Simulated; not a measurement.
# Which way does TlBr + CsCl ⇌ TlCl + CsBr run?

Plane-wave DFT with scalar-relativistic PAW potentials, cutoff 500 eV, Γ-centred meshes chosen by cell and gap, Gaussian smearing with energies taken to zero width. Every cell was relaxed (cell and atoms) in a run of its own, within the symmetry of its start. Functional: r2SCAN.

Total energies hold large constants for each element; a whole number of eV per atom of each element is taken off below, which cancels in a balanced reaction.

```csv
compound,lowest structure computed,structures tried,V (Å³/atom),gap on mesh (eV),"E (eV per formula unit, common shift removed)"
TlBr,Pm-3m,2,31.91,2.33,-1.3861
CsCl,Pm-3m,3,35.44,5.91,-3.9386
TlCl,Pm-3m,2,28.25,2.50,-1.4554
CsBr,Pm-3m,2,40.38,5.19,-3.8367
```

**Question.** Work out the reaction energy at 0 K.

**Answer.** ΔE = E(TlCl) + E(CsBr) − E(TlBr) − E(CsCl) = 0.033 eV, or 3.1 kJ per mole of reaction (8.1 meV/atom). The left side is lower: Tl takes Br and Cs takes Cl. Pauling's electronegativities (Cs 0.79, Tl 1.62; Br 2.96, Cl 3.16) would pair Cs with Cl, the most ionic bond; the result follows that. The margin is under 15 meV/atom, within the error of the functional, so another functional could turn the sign. All four are computed as solids; where they are solids at ordinary conditions entropy changes little. A lower structure that wasn't tried would shift the value, and mixed crystals may lie lower than either side.

Spin-orbit coupling is left out, which matters for the bands of heavy elements. For Tl, Pb and Bi spin-orbit coupling shifts energies too.

Timing: 4 timed runs behind this (r2SCAN cell relaxation; inputs of 2 atoms) took 6.2 to 47 s of wall time each, on one thread of various Arm Neoverse and Intel Xeon processors (where recorded). Launch command of the longest: `dft run input.yaml --threads 1 --pin off --max-ram 2560MiB --backend cpu --events-out ev --progress --plain --runs-dir out`. Some hosts were shared, and the program was a development build.
